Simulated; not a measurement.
All numbers below come from an electronic-structure code, DFT, PBE, PAW with the program's default frozen-core files, scalar-relativistic.

Each compound is held at the geometry listed; prototypes and MP cells needn't be known phases (conventional cell, sites, settings):

Cu2Se: F-43m, a = 5.84 Å, b = 5.84 Å, c = 5.84 Å, α = 90.00°, β = 90.00°, γ = 90.00°; Cu 4c (0.250 0.250 0.250), Cu 4b (0.500 0.000 0.000), Se 4a (0.000 0.000 0.000); COD 9008064, reported, may be off; 12×12×12 k mesh, smearing 0.05 eV, no spin
Cu3Pd: Pm-3m, a = 3.72 Å, b = 3.72 Å, c = 3.72 Å, α = 90.00°, β = 90.00°, γ = 90.00°; Cu 3c (0.000 0.500 0.500), Pd 1a (0.000 0.000 0.000); COD 1524619, reported, may be off; 9×9×9 k mesh, smearing 0.05 eV, no spin
CsCuO: Cmcm, a = 5.90 Å, b = 10.24 Å, c = 5.09 Å, α = 90.00°, β = 90.00°, γ = 90.00°; Cs 4c (0.000 0.329 0.250), Cu 4a (0.000 0.000 0.000), O 4c (0.500 0.374 0.250); COD 1536958, reported; 6×6×6 k mesh, smearing 0.08 eV, no spin
Cu3N: Pm-3m, a = 3.81 Å, b = 3.81 Å, c = 3.81 Å, α = 90.00°, β = 90.00°, γ = 90.00°; Cu 3d (0.500 0.000 0.000), N 1a (0.000 0.000 0.000); COD 1536894, reported; 10×10×10 k mesh, smearing 0.08 eV, no spin
Cu3Pt: Pm-3m, a = 3.71 Å, b = 3.71 Å, c = 3.71 Å, α = 90.00°, β = 90.00°, γ = 90.00°; Cu 3c (0.000 0.500 0.500), Pt 1a (0.000 0.000 0.000); COD 5910117, reported, may be off; 11×11×11 k mesh, smearing 0.05 eV, no spin
CuCl2: C2/m, a = 6.90 Å, b = 3.30 Å, c = 6.64 Å, α = 90.00°, β = 119.50°, γ = 90.00°; Cu 2a (0.000 0.000 0.000), Cl 4i (0.725 0.000 0.229); COD 9001506, reported; 14×14×7 k mesh, smearing 0.03 eV, no spin
Cu3Au: Pm-3m, a = 3.74 Å, b = 3.74 Å, c = 3.74 Å, α = 90.00°, β = 90.00°, γ = 90.00°; Cu 3c (0.000 0.500 0.500), Au 1a (0.000 0.000 0.000); COD 9013496, reported; 10×10×10 k mesh, smearing 0.08 eV, no spin

Semilocal functionals give too small gaps and can close them; gaps under 0.4 eV may also close off the mesh.

No spin–orbit coupling, which matters for the heavy atoms here.

**Question.** Order by the Bader charge on Cu, lowest value first.
A. CuCl2 (C2/m)
B. Cu3Au (Pm-3m)
C. Cu2Se (F-43m, site c)
D. Cu3N (Pm-3m)
E. Cu3Pt (Pm-3m)
F. CsCuO (Cmcm)
G. Cu3Pd (Pm-3m)

**Answer.** G (+0.12 e), B (+0.18 e), E (+0.21 e), C (+0.23 e), F (+0.38 e), D (+0.44 e), A (+0.87 e).

Time and hardware: 7 timed runs behind this (inputs of 3 to 6 atoms) took 27 to 60 s of wall time each (median 35 s), on 1 to 2 threads (processor not recorded). The program was a development build.
